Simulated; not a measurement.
Runs of the program on TlNi2S2. Symmetry: I4/mmm, No. 139, tetragonal system. The conventional cell has a = 3.792 Å, b = 3.792 Å, c = 12.770 Å, α = 90.00°, β = 90.00°, γ = 90.00°. Tl (site symmetry 4/mmm) is surrounded by 8 S at 3.22 Å. Around Ni (site symmetry -4m2) lie 4 S at 2.36 Å and 4 Ni at 2.68 Å. S (site symmetry 4mm) is surrounded by 4 Ni at 2.36 Å.

```tsv
task	level	spin	cell	k mesh	cutoff (eV)	smearing	points for each segment of the path	gap on the mesh (eV)	pressure (GPa)	moment (μB)	largest force (eV/Å)
band structure	r2SCAN	non-collinear, ferromagnetic start, SOC	as given	7 × 7 × 7	500	fermi-dirac 0.05 eV	14	none	-3.7	(a)	1.44
single point	PBE	collinear, ferromagnetic start	as given	10 × 10 × 10	420	gaussian 0.013 eV	-	none	-3.9	1.56	1.58
relaxation of cell and atoms	PBE+D3(BJ)	collinear, ferromagnetic start	relaxed	10 × 10 × 10	420	fermi-dirac 0.05 eV	-	-	0.0	0.00	-
single point	PBE	collinear, ferromagnetic start	as given	10 × 10 × 10	420	gaussian 0.014 eV	-	none	-3.9	1.56	1.58
```

Alike in all rows: potentials or basis built-in PAW.

Q: Fill in the values left out.

A: (a) 2.89.

Caveats: forces of over 1 eV/Å show positions far from the minimum, so gaps and moduli don't describe the material at rest (some runs); the magnetic or orbital state may not be the lowest (some runs); the PAW data sets come from PBE, with cores solved anew for the run's functional, which leaves a small shift of forces and pressure (some runs); the plane-wave basis is chosen anew once the cell has moved, so the energies of steps on either side of that aren't comparable (some runs); the starting moments weren't kept (some runs).

A k mesh can miss the band edges, and rows without SOC leave out spin-orbit coupling on Tl.

A gap of «none» marks a metal or a gap under the smearing width.

Wall-clock times with 5 atoms in the input: PBE single point (2 runs), 20 to 22 s each; PBE+D3(BJ) cell relaxation, 94 s; r2SCAN band structure with spin-orbit coupling, 3.6 min. They ran on 2 threads of Intel Xeon 6975P-C (Granite Rapids). Launch command: `dft run input.yaml --threads 2 --pin off --max-ram 5632MiB --backend cpu --events-out ev --progress --plain --runs-dir out`. The times give a sense of scale, and aren't a controlled comparison. The hosts were shared, and the program was a development build.
